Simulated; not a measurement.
# TiCo3: the effect of functional

Crystal: TiCo3.

```
CELL_PARAMETERS angstrom
3.64104 0.00000 0.00000
0.00000 3.64104 0.00000
0.00000 0.00000 3.64104
ATOMIC_POSITIONS crystal
Co 0.50000 0.50000 0.00000
Co 0.50000 0.00000 0.50000
Co 0.00000 0.50000 0.50000
Ti 0.00000 0.00000 0.00000
```

The cell isn't the ideal one: volume scaled by 1.06.

Alike in all runs:

```yaml
Program: an electronic-structure code
Task: single point
Potentials_or_basis: all-electron LAPW, scalar-relativistic
Basis_error_allowed: 0.002 eV/atom
k_mesh: 8 × 8 × 8
Occupations: fermi-dirac, width 0.05 eV
Spin: collinear spin, ferromagnetic start
Starting_moments: "[2.0, 2.0, 2.0, 1.0] μB"
```

| functional | cutoff | pressure (GPa) | moment (μB) |
| --- | --- | --- | --- |
| LDA | 264 eV (chosen from the basis error) | -21.2 | 2.56 |
| PBEsol | 263 eV (chosen from the basis error) | ? | ? |
| r2SCAN | 263 eV (chosen from the basis error) | -7.2 | 2.89 |

Q: What does the run with functional PBEsol give?

A: Pressure -14.0 GPa; moment 2.70 μB.

Caveats: the starting moments weren't kept.

Wall times with 4 atoms in the input: LDA single point, 24 s; PBEsol single point, 24 s; r2SCAN single point, 58 s. They ran on 4 threads of Intel Xeon Platinum 8375C (Ice Lake). The times give a sense of scale, and aren't a controlled comparison. The hosts were shared, and the program was a development build.
